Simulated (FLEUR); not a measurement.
# Sn2Ir (Fm-3m) in FLEUR: further runs

The runs below take Sn2Ir through band structure, equation of state, with r2SCAN.

All numbers are computed with FLEUR MaX-R8.1 (later development tree); they aren't measurements. Logs are shortened: lines on timing, memory, paths and dates and some standing lists are left out, and cuts for length are marked.

## 1. The structure

It takes space group Fm-3m (No. 225, cubic). Conventional cell: a = 6.338 Å, b = 6.338 Å, c = 6.338 Å, α = 90.00°, β = 90.00°, γ = 90.00°. Around Ir (site symmetry m-3m) lie 8 Sn at 2.74 Å. Sn (site symmetry -43m) has 4 Ir at 2.74 Å as nearest neighbours.

## 2. Band structure, r2SCAN

Contents of inp.xml:

```xml
<?xml version="1.0" encoding="UTF-8" standalone="no"?>
<fleurInput fleurInputVersion="0.39">
   <comment>
      Sn2Ir                                                                                               
   </comment>
   <calculationSetup>
      <cutoffs Kmax="4.41" Gmax="13.7" GmaxXC="13.7" numbands="0"/>
      <scfLoop itmax="80" minDistance="0.0001" maxIterBroyd="30" imix="Anderson" alpha="0.05" precondParam="0.0" spinf="2.0" sdNocoIR="T"/>
      <coreElectrons ctail="F" frcor="F" kcrel="0" coretail_lmax="0"/>
      <xcFunctional name="LibXC" relativisticCorrections="F">
         <LibXCName exchange="mgga_x_r2scan" correlation="mgga_c_r2scan"/>
         <AuxGGA exchange="117" correlation="130"/>
      </xcFunctional>
      <magnetism jspins="1"/>
      <soc l_soc="F" theta="0.0" phi="0.0" spav="F"/>
      <expertModes spex="0" secvar="F"/>
      <geometryOptimization l_f="F" forcealpha="1.0" forcemix="BFGS" epsdisp="0.00001" epsforce="0.00001"/>
      <ldaU l_linMix="F" mixParam="0.05" spinf="1.0"/>
   </calculationSetup>
   <cell>
      <bzIntegration valenceElectrons="75.0" mode="hist" fermiSmearingEnergy="0.00183747">
         <kPointListSelection listName="default-1"/>
         <!-- k-points included here -->
         <xi:include xmlns:xi="http://www.w3.org/2001/XInclude" href="kpts.xml"> </xi:include>
      </bzIntegration>
[... 39 lines left out ...]
         <lo type="SCLO" l="0" n="4" eDeriv="0"/>
         <lo type="SCLO" l="1" n="4" eDeriv="0"/>
         <lo type="SCLO" l="1" n="4" eDeriv="1"/>
         <lo type="SCLO" l="2" n="4" eDeriv="2"/>
         <lo type="SCLO" l="3" n="4" eDeriv="2"/>
      </species>
   </atomSpecies>
   <atomGroups>
      <atomGroup species="Iridium (Ir)">
         <relPos label="                   1">.0000000000 .0000000000 .0000000000</relPos>
         <force calculate="T" relaxXYZ="TTT"/>
      </atomGroup>
      <atomGroup species="Tin (Sn)">
         <relPos label="                   2">-1.000/4.000 -1.000/4.000 -1.000/4.000</relPos>
         <relPos label="                   3">1.000/4.000 1.000/4.000 1.000/4.000</relPos>
         <force calculate="T" relaxXYZ="TTT"/>
      </atomGroup>
   </atomGroups>
   <output dos="F" band="F" slice="F">
      <checks vchk="F" cdinf="F"/>
      <bandDOS minEnergy="-.5*Htr" maxEnergy="0.5*Htr" sigma="0.015" storeEVData="T"/>
      <vacuumDOS vacdos="F" integ="F" star="F" nstars="0" locx1="0.0" locy1="0.0" locx2="0.0" locy2="0.0" nstm="0" tworkf="0.0"/>
      <unfoldingBand unfoldBand="F" supercellX="1" supercellY="1" supercellZ="1"/>
      <plotting iplot="0" polar="F">
         <plot TwoD="T" vec1="  1.0  0.0  0.0" vec2="  0.0  1.0  0.0" vec3="  0.0  0.0  1.0" zero="  0.0  0.0  0.0" file="plot"/>
      </plotting>
      <chargeDensitySlicing numkpt="0" minEigenval="0.0" maxEigenval="0.0" nnne="0" pallst="F"/>
      <specialOutput eonly="F"/>
      <moessbauerParams electricFieldGradient="T" isomerShift="T" coreHyperfine="T" valenceHyperfine="T"/>
      <magneticCircularDichroism mcd="F" energyLo="-10.0" energyUp="0.0"/>
   </output>
  <!-- We include the file relax.xml here to enable relaxations (see documentation) -->
  <xi:include xmlns:xi="http://www.w3.org/2001/XInclude" href="relax.xml"> <xi:fallback/> </xi:include>
</fleurInput>
```

Contents of crystal.txt:

```
Sn2Ir
&input cartesian=F /
0.0000000000  3.1690000000  3.1690000000
3.1690000000  0.0000000000  3.1690000000
3.1690000000  3.1690000000  0.0000000000
1.8897261246
1.0 1.0 1.0

3
77 0.0000000000  0.0000000000  0.0000000000
50 0.7500000000  0.7500000000  0.7500000000
50 0.2500000000  0.2500000000  0.2500000000

&kpt div1=7 div2=7 div3=7 gamma=T /
```

Contents of inp.xml (bands):

```
<?xml version="1.0" encoding="UTF-8" standalone="no"?>
<fleurInput fleurInputVersion="0.39">
   <comment>
      Sn2Ir                                                                                               
   </comment>
   <calculationSetup>
      <cutoffs Kmax="4.41" Gmax="13.7" GmaxXC="13.7" numbands="0"/>
      <scfLoop itmax="80" minDistance="0.0001" maxIterBroyd="30" imix="Anderson" alpha="0.05" precondParam="0.0" spinf="2.0" sdNocoIR="T"/>
      <coreElectrons ctail="F" frcor="F" kcrel="0" coretail_lmax="0"/>
      <xcFunctional name="LibXC" relativisticCorrections="F">
         <LibXCName exchange="mgga_x_r2scan" correlation="mgga_c_r2scan"/>
         <AuxGGA exchange="117" correlation="130"/>
      </xcFunctional>
      <magnetism jspins="1"/>
      <soc l_soc="F" theta="0.0" phi="0.0" spav="F"/>
      <expertModes spex="0" secvar="F"/>
      <geometryOptimization l_f="F" forcealpha="1.0" forcemix="BFGS" epsdisp="0.00001" epsforce="0.00001"/>
      <ldaU l_linMix="F" mixParam="0.05" spinf="1.0"/>
   </calculationSetup>
   <cell>
      <bzIntegration valenceElectrons="75.0" mode="hist" fermiSmearingEnergy="0.00183747">
         <kPointListSelection listName="path-1"/>
         <!-- k-points included here -->
         <xi:include xmlns:xi="http://www.w3.org/2001/XInclude" href="kpts.xml"> </xi:include>
      </bzIntegration>
      <!-- symmetry operations included here -->
[... 37 lines left out ...]
         <energyParameters s="5" p="5" d="4" f="4"/>
         <lo type="SCLO" l="0" n="4" eDeriv="0"/>
         <lo type="SCLO" l="1" n="4" eDeriv="0"/>
         <lo type="SCLO" l="1" n="4" eDeriv="1"/>
         <lo type="SCLO" l="2" n="4" eDeriv="2"/>
         <lo type="SCLO" l="3" n="4" eDeriv="2"/>
      </species>
   </atomSpecies>
   <atomGroups>
      <atomGroup species="Iridium (Ir)">
         <relPos label="                   1">.0000000000 .0000000000 .0000000000</relPos>
         <force calculate="T" relaxXYZ="TTT"/>
      </atomGroup>
      <atomGroup species="Tin (Sn)">
         <relPos label="                   2">-1.000/4.000 -1.000/4.000 -1.000/4.000</relPos>
         <relPos label="                   3">1.000/4.000 1.000/4.000 1.000/4.000</relPos>
         <force calculate="T" relaxXYZ="TTT"/>
      </atomGroup>
   </atomGroups>
   <output dos="F" band="T" slice="F">
      <checks vchk="F" cdinf="F"/>
      <bandDOS minEnergy="-.5*Htr" maxEnergy="0.5*Htr" sigma="0.015" storeEVData="T"/>
      <vacuumDOS vacdos="F" integ="F" star="F" nstars="0" locx1="0.0" locy1="0.0" locx2="0.0" locy2="0.0" nstm="0" tworkf="0.0"/>
      <unfoldingBand unfoldBand="F" supercellX="1" supercellY="1" supercellZ="1"/>
      <plotting iplot="0" polar="F">
         <plot TwoD="T" vec1="  1.0  0.0  0.0" vec2="  0.0  1.0  0.0" vec3="  0.0  0.0  1.0" zero="  0.0  0.0  0.0" file="plot"/>
      </plotting>
      <chargeDensitySlicing numkpt="0" minEigenval="0.0" maxEigenval="0.0" nnne="0" pallst="F"/>
      <specialOutput eonly="F"/>
      <moessbauerParams electricFieldGradient="T" isomerShift="T" coreHyperfine="T" valenceHyperfine="T"/>
      <magneticCircularDichroism mcd="F" energyLo="-10.0" energyUp="0.0"/>
   </output>
  <!-- We include the file relax.xml here to enable relaxations (see documentation) -->
  <xi:include xmlns:xi="http://www.w3.org/2001/XInclude" href="relax.xml"> <xi:fallback/> </xi:include>
</fleurInput>
```

Potentials or basis: all-electron, FLAPW.

Launch:

```sh
$ inpgen -f crystal.txt -profile fastHighL
$ # inp.xml edited to the form shown
$ fleur_MPI
$ fleur_MPI   # second run, on inp.xml (bands)
```

Standard output:

```text
Welcome to FLEUR        (www.flapw.de)
      MaX-Release 8.1          (www.max-centre.eu)
 func_ids         498         497         498         497
 MetaGGA potential functional detected - V_tau will be computed
 Auxiliary Potential for radial basis: exchange=         117  correlation=         130
The functional 'Re-regularized SCAN exchange by Furness et al' is an exchange functional, it belongs to the 'MGGA' family and is defined in the reference(s):
[1] J. W. Furness, A. D. Kaplan, J. Ning, J. P. Perdew, and J. Sun.,  J. Phys. Chem. Lett. 11, 8208-8215 (2020)
[2] J. W. Furness, A. D. Kaplan, J. Ning, J. P. Perdew, and J. Sun.,  J. Phys. Chem. Lett. 11, 9248-9248 (2020)
The functional 'Re-regularized SCAN correlation by Furness et al' is a correlation functional, it belongs to the 'MGGA' family and is defined in the reference(s):
[1] J. W. Furness, A. D. Kaplan, J. Ning, J. P. Perdew, and J. Sun.,  J. Phys. Chem. Lett. 11, 8208-8215 (2020)
[2] J. W. Furness, A. D. Kaplan, J. Ning, J. P. Perdew, and J. Sun.,  J. Phys. Chem. Lett. 11, 9248-9248 (2020)
 Using same functional for VXC and EXC

 ========== k-point set info ==========
 Selected k-point list: default-1
 k-point list type: mesh
 7 x 7 x 7
 Number of k points: 20

 ------------Calculation Setup---------------------------
 Number of MPI-tasks      :            1
 Number of PE/node        :            1
 Number of OMP-threads    :            1
 Most efficient MPI parallelization for:
           1           2           4           5          10          20
 Additional eigenvalue parallelization possible
 Number of basis functions:          779
 Approximate size of matrices (H+S) per k-point:         0.009 GB
 --------------------------------------------------------
The functional 'Hammer, Hansen, and Norskov' is an exchange functional, it belongs to the 'GGA' family and is defined in the reference(s):
[1] B. Hammer, L. B. Hansen, and J. K. Nørskov.,  Phys. Rev. B 59, 7413 (1999)
The functional 'Perdew, Burke & Ernzerhof' is a correlation functional, it belongs to the 'GGA' family and is defined in the reference(s):
[1] J. P. Perdew, K. Burke, and M. Ernzerhof.,  Phys. Rev. Lett. 77, 3865 (1996)
[2] J. P. Perdew, K. Burke, and M. Ernzerhof.,  Phys. Rev. Lett. 78, 1396 (1997)
 Using same functional for VXC and EXC
 Using auxiliary GGA potential for the first iteration of MetaGGA calculation.
 Reset of history
 Reset of history
 Iteration:     1   Distance:      39.92321398 me/bohr^3
The functional 'Hammer, Hansen, and Norskov' is an exchange functional, it belongs to the 'GGA' family and is defined in the reference(s):
[1] B. Hammer, L. B. Hansen, and J. K. Nørskov.,  Phys. Rev. B 59, 7413 (1999)
The functional 'Perdew, Burke & Ernzerhof' is a correlation functional, it belongs to the 'GGA' family and is defined in the reference(s):
[1] J. P. Perdew, K. Burke, and M. Ernzerhof.,  Phys. Rev. Lett. 77, 3865 (1996)
[2] J. P. Perdew, K. Burke, and M. Ernzerhof.,  Phys. Rev. Lett. 78, 1396 (1997)
 Using same functional for VXC and EXC
 Iteration:     2   Distance:      37.61082379 me/bohr^3
The functional 'Hammer, Hansen, and Norskov' is an exchange functional, it belongs to the 'GGA' family and is defined in the reference(s):
[1] B. Hammer, L. B. Hansen, and J. K. Nørskov.,  Phys. Rev. B 59, 7413 (1999)
The functional 'Perdew, Burke & Ernzerhof' is a correlation functional, it belongs to the 'GGA' family and is defined in the reference(s):
[1] J. P. Perdew, K. Burke, and M. Ernzerhof.,  Phys. Rev. Lett. 77, 3865 (1996)
[2] J. P. Perdew, K. Burke, and M. Ernzerhof.,  Phys. Rev. Lett. 78, 1396 (1997)
 Using same functional for VXC and EXC
 Iteration:     3   Distance:      35.51446978 me/bohr^3
The functional 'Hammer, Hansen, and Norskov' is an exchange functional, it belongs to the 'GGA' family and is defined in the reference(s):
[1] B. Hammer, L. B. Hansen, and J. K. Nørskov.,  Phys. Rev. B 59, 7413 (1999)
The functional 'Perdew, Burke & Ernzerhof' is a correlation functional, it belongs to the 'GGA' family and is defined in the reference(s):
[1] J. P. Perdew, K. Burke, and M. Ernzerhof.,  Phys. Rev. Lett. 77, 3865 (1996)
[2] J. P. Perdew, K. Burke, and M. Ernzerhof.,  Phys. Rev. Lett. 78, 1396 (1997)
 Using same functional for VXC and EXC
 Iteration:     4   Distance:      18.41475946 me/bohr^3
The functional 'Hammer, Hansen, and Norskov' is an exchange functional, it belongs to the 'GGA' family and is defined in the reference(s):
[1] B. Hammer, L. B. Hansen, and J. K. Nørskov.,  Phys. Rev. B 59, 7413 (1999)
The functional 'Perdew, Burke & Ernzerhof' is a correlation functional, it belongs to the 'GGA' family and is defined in the reference(s):
[1] J. P. Perdew, K. Burke, and M. Ernzerhof.,  Phys. Rev. Lett. 77, 3865 (1996)
[2] J. P. Perdew, K. Burke, and M. Ernzerhof.,  Phys. Rev. Lett. 78, 1396 (1997)
 Using same functional for VXC and EXC
 Iteration:     5   Distance:       8.17927279 me/bohr^3
The functional 'Hammer, Hansen, and Norskov' is an exchange functional, it belongs to the 'GGA' family and is defined in the reference(s):
[1] B. Hammer, L. B. Hansen, and J. K. Nørskov.,  Phys. Rev. B 59, 7413 (1999)
The functional 'Perdew, Burke & Ernzerhof' is a correlation functional, it belongs to the 'GGA' family and is defined in the reference(s):
[1] J. P. Perdew, K. Burke, and M. Ernzerhof.,  Phys. Rev. Lett. 77, 3865 (1996)
[2] J. P. Perdew, K. Burke, and M. Ernzerhof.,  Phys. Rev. Lett. 78, 1396 (1997)
 Using same functional for VXC and EXC
 Iteration:     6   Distance:       3.45676042 me/bohr^3
The functional 'Hammer, Hansen, and Norskov' is an exchange functional, it belongs to the 'GGA' family and is defined in the reference(s):
[1] B. Hammer, L. B. Hansen, and J. K. Nørskov.,  Phys. Rev. B 59, 7413 (1999)
The functional 'Perdew, Burke & Ernzerhof' is a correlation functional, it belongs to the 'GGA' family and is defined in the reference(s):
[1] J. P. Perdew, K. Burke, and M. Ernzerhof.,  Phys. Rev. Lett. 77, 3865 (1996)
[2] J. P. Perdew, K. Burke, and M. Ernzerhof.,  Phys. Rev. Lett. 78, 1396 (1997)
 Using same functional for VXC and EXC
[... 40 lines left out ...]
[2] J. P. Perdew, K. Burke, and M. Ernzerhof.,  Phys. Rev. Lett. 78, 1396 (1997)
 Using same functional for VXC and EXC
 Iteration:    13   Distance:       0.00171203 me/bohr^3
The functional 'Hammer, Hansen, and Norskov' is an exchange functional, it belongs to the 'GGA' family and is defined in the reference(s):
[1] B. Hammer, L. B. Hansen, and J. K. Nørskov.,  Phys. Rev. B 59, 7413 (1999)
The functional 'Perdew, Burke & Ernzerhof' is a correlation functional, it belongs to the 'GGA' family and is defined in the reference(s):
[1] J. P. Perdew, K. Burke, and M. Ernzerhof.,  Phys. Rev. Lett. 77, 3865 (1996)
[2] J. P. Perdew, K. Burke, and M. Ernzerhof.,  Phys. Rev. Lett. 78, 1396 (1997)
 Using same functional for VXC and EXC
 Iteration:    14   Distance:       0.00055976 me/bohr^3
The functional 'Hammer, Hansen, and Norskov' is an exchange functional, it belongs to the 'GGA' family and is defined in the reference(s):
[1] B. Hammer, L. B. Hansen, and J. K. Nørskov.,  Phys. Rev. B 59, 7413 (1999)
The functional 'Perdew, Burke & Ernzerhof' is a correlation functional, it belongs to the 'GGA' family and is defined in the reference(s):
[1] J. P. Perdew, K. Burke, and M. Ernzerhof.,  Phys. Rev. Lett. 77, 3865 (1996)
[2] J. P. Perdew, K. Burke, and M. Ernzerhof.,  Phys. Rev. Lett. 78, 1396 (1997)
 Using same functional for VXC and EXC
 Iteration:    15   Distance:       0.00062957 me/bohr^3
The functional 'Hammer, Hansen, and Norskov' is an exchange functional, it belongs to the 'GGA' family and is defined in the reference(s):
[1] B. Hammer, L. B. Hansen, and J. K. Nørskov.,  Phys. Rev. B 59, 7413 (1999)
The functional 'Perdew, Burke & Ernzerhof' is a correlation functional, it belongs to the 'GGA' family and is defined in the reference(s):
[1] J. P. Perdew, K. Burke, and M. Ernzerhof.,  Phys. Rev. Lett. 77, 3865 (1996)
[2] J. P. Perdew, K. Burke, and M. Ernzerhof.,  Phys. Rev. Lett. 78, 1396 (1997)
 Using same functional for VXC and EXC
 Iteration:    16   Distance:       0.00014247 me/bohr^3
The functional 'Hammer, Hansen, and Norskov' is an exchange functional, it belongs to the 'GGA' family and is defined in the reference(s):
[1] B. Hammer, L. B. Hansen, and J. K. Nørskov.,  Phys. Rev. B 59, 7413 (1999)
The functional 'Perdew, Burke & Ernzerhof' is a correlation functional, it belongs to the 'GGA' family and is defined in the reference(s):
[1] J. P. Perdew, K. Burke, and M. Ernzerhof.,  Phys. Rev. Lett. 77, 3865 (1996)
[2] J. P. Perdew, K. Burke, and M. Ernzerhof.,  Phys. Rev. Lett. 78, 1396 (1997)
 Using same functional for VXC and EXC
 Iteration:    17   Distance:       0.00003109 me/bohr^3

 ********************************************************************
 Run finished successfully
 Stop message:
   all done
 ********************************************************************
```

It took 2.2 min on 1 thread of Arm Neoverse V1, shared host; peak memory 0.09 GiB.

Results:

| Quantity | Value |
| --- | --- |
| Free energy | -822189.7111 eV |
| Band gap along the path | none (metal or under the smearing width) |
| Valence electrons inside the program's atomic spheres | Ir 29.98; Sn 19.16 (radii Ir 2.59, Sn 2.22 bohr) |

Levels at the corners of the path, in eV from the Fermi level:
| point | band 34 | band 35 | band 36 | band 37 | band 38 | band 39 | band 40 | band 41 | band 42 | band 43 |
| --- | --- | --- | --- | --- | --- | --- | --- | --- | --- | --- |
| Γ | -2.31 | -2.31 | -1.92 | 3.79 | 3.79 | 3.79 | 4.19 | 4.19 | 4.19 | 4.92 |
| X | -3.08 | -2.59 | -2.59 | -2.33 | -2.13 | 1.53 | 3.61 | 8.77 | 8.77 | 8.99 |
| W | -2.61 | -2.61 | -2.57 | -2.17 | -0.89 | 3.69 | 3.69 | 5.84 | 6.22 | 7.74 |
| K | -3.24 | -2.83 | -2.27 | -1.63 | -1.28 | 2.13 | 5.00 | 6.11 | 6.37 | 8.39 |
| Γ | -2.31 | -2.31 | -1.92 | 3.79 | 3.79 | 3.79 | 4.19 | 4.19 | 4.19 | 4.92 |
| L | -3.01 | -2.20 | -2.20 | -0.07 | -0.07 | 1.62 | 2.94 | 4.46 | 4.46 | 9.29 |
| U | -3.24 | -2.83 | -2.27 | -1.63 | -1.28 | 2.13 | 5.00 | 6.11 | 6.37 | 8.39 |
| W | -2.61 | -2.61 | -2.57 | -2.17 | -0.89 | 3.69 | 3.69 | 5.84 | 6.22 | 7.74 |
| L | -3.01 | -2.20 | -2.20 | -0.07 | -0.07 | 1.62 | 2.94 | 4.46 | 4.46 | 9.29 |
| K | -3.24 | -2.83 | -2.27 | -1.63 | -1.28 | 2.13 | 5.00 | 6.11 | 6.37 | 8.39 |
| U | -3.24 | -2.83 | -2.27 | -1.63 | -1.28 | 2.13 | 5.00 | 6.11 | 6.37 | 8.39 |
| X | -3.08 | -2.59 | -2.59 | -2.33 | -2.13 | 1.53 | 3.61 | 8.77 | 8.77 | 8.99 |

Core levels (eV from the Fermi level):
| atom | levels |
| --- | --- |
| 1 Ir | 1s1/2 -76018.2, 2s1/2 -13282.8, 2p1/2 -12721.0, 2p3/2 -11093.3, 3s1/2 -3101.6, 3p1/2 -2850.5, 3p3/2 -2494.0, 4s1/2 -656.6, 3d3/2 -2076.0, 3d5/2 -1999.0, 4p1/2 -550.7, 4p3/2 -466.4, 4d3/2 -293.1, 4d5/2 -277.5 |
| 2 Sn | 1s1/2 -28992.7, 2s1/2 -4371.7, 2p1/2 -4082.6, 2p3/2 -3852.0, 3s1/2 -840.0, 3p1/2 -722.7, 3p3/2 -680.6, 3d3/2 -473.5, 3d5/2 -464.8 |
| 3 Sn | 1s1/2 -28992.7, 2s1/2 -4371.7, 2p1/2 -4082.6, 2p3/2 -3852.0, 3s1/2 -840.0, 3p1/2 -722.7, 3p3/2 -680.6, 3d3/2 -473.5, 3d5/2 -464.8 |

Caveat: the meta-GGA is that of a development version, with a GGA for the radial functions and cores and without core tails; spin-orbit coupling is left out, which moves the levels of the heavy elements.

[end of part 1 of 2]
